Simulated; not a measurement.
# LiTaO3 (lithium tantalum trioxide): a single-point run

Wanted: field gradients for LiTaO3 (lithium tantalum trioxide).

Computed with an electronic-structure code (DFT, PBE, plane-wave PAW, default files, scalar-relativistic, frozen cores, unless a step's input says otherwise).

### Step 1. The system as given

It takes space group R3c (No. 161, trigonal). Conventional cell: a = 5.153 Å, b = 5.153 Å, c = 13.781 Å, α = 90.00°, β = 90.00°, γ = 120.00°. Li (site symmetry 3) has 6 O at 2.06 to 2.26 Å as nearest neighbours. Ta (site symmetry 3) is surrounded by 6 O at 1.95 to 2.02 Å. O (site symmetry 1) has 2 Ta at 1.95 to 2.02 Å and 2 Li at 2.06 to 2.26 Å as nearest neighbours.

As a file:

```cif
data_structure
_symmetry_space_group_name_H-M 'R3c:H'
_symmetry_Int_Tables_number 161
_cell_length_a 5.1533
_cell_length_b 5.1533
_cell_length_c 13.7806
_cell_angle_alpha 90.000
_cell_angle_beta 90.000
_cell_angle_gamma 120.000
_cell_volume 316.93
loop_
_atom_site_label
_atom_site_type_symbol
_atom_site_symmetry_multiplicity
_atom_site_Wyckoff_symbol
_atom_site_fract_x
_atom_site_fract_y
_atom_site_fract_z
_atom_site_occupancy
Li1 Li 6 a 0.66667 0.33333 0.04243 1
Ta1 Ta 6 a 0.00000 0.00000 0.00000 1
O1 O 18 b 0.37367 0.99083 0.25843 1
```

### Step 2. Input and run

input.yaml

```yaml
crystal:
  lattice:
    - [2.576645, 1.4876266844, 4.5935333333]
    - [-2.576645, 1.4876266844, 4.5935333333]
    - [0.0, -2.9752533687, 4.5935333333]
  atoms:
    - { symbol: Li, position: [0.2909, 0.2909, 0.2909] }
    - { symbol: Li, position: [0.7909, 0.7909, 0.7909] }
    - { symbol: Ta, position: [0.0, 0.0, 0.0] }
    - { symbol: Ta, position: [0.5, 0.5, 0.5] }
    - { symbol: O, position: [0.1244, 0.3679, 0.7324] }
    - { symbol: O, position: [0.7324, 0.1244, 0.3679] }
    - { symbol: O, position: [0.3679, 0.7324, 0.1244] }
    - { symbol: O, position: [0.2324, 0.8679, 0.6244] }
    - { symbol: O, position: [0.8679, 0.6244, 0.2324] }
    - { symbol: O, position: [0.6244, 0.2324, 0.8679] }
kpoints:
  mp_grid: { grid: [7, 7, 7] }
scf:
  occupations: { method: fermi_dirac, width: 0.02 }
  max_iter: 50
hamiltonian:
  xc: pbe
  pseudopotentials: { kind: paw, frozen_core: stored }
output:
  forces: true
  stress: true
  populations: true
  efg: { quadrupole_moments_barn: { Li: -0.0401, Ta: 3.17, O: -0.02558 } }
basis:
  ecutrho_ratio: 1
```

Launch:

```console
dft run input.yaml --threads 4 --pin off --max-ram 8192MiB --backend cpu --events-out ev --progress --plain --runs-dir out
```

**Question.** How will this run end, and is anything wrong with its input?

The run converged and reported no error, with warnings (cutoff below recommended, gradients without spin orbit). Its log warns: «basis.ecutrho_ratio = 1 (ecutrho = 420 eV) is below the records' recommended 1680 eV»

In the input, basis.ecutrho_ratio is 1. The density cutoff must be at least four times the energy cutoff of the waves.

To check: delete basis.ecutrho_ratio (the default then holds).

Of two timed runs behind this (inputs of 10 atoms), the shorter took 3.7 s of wall time and the longer 4.7 s, on 4 threads of Intel Xeon Platinum 8488C (Sapphire Rapids). The hosts were shared with other jobs. The program was a development build.
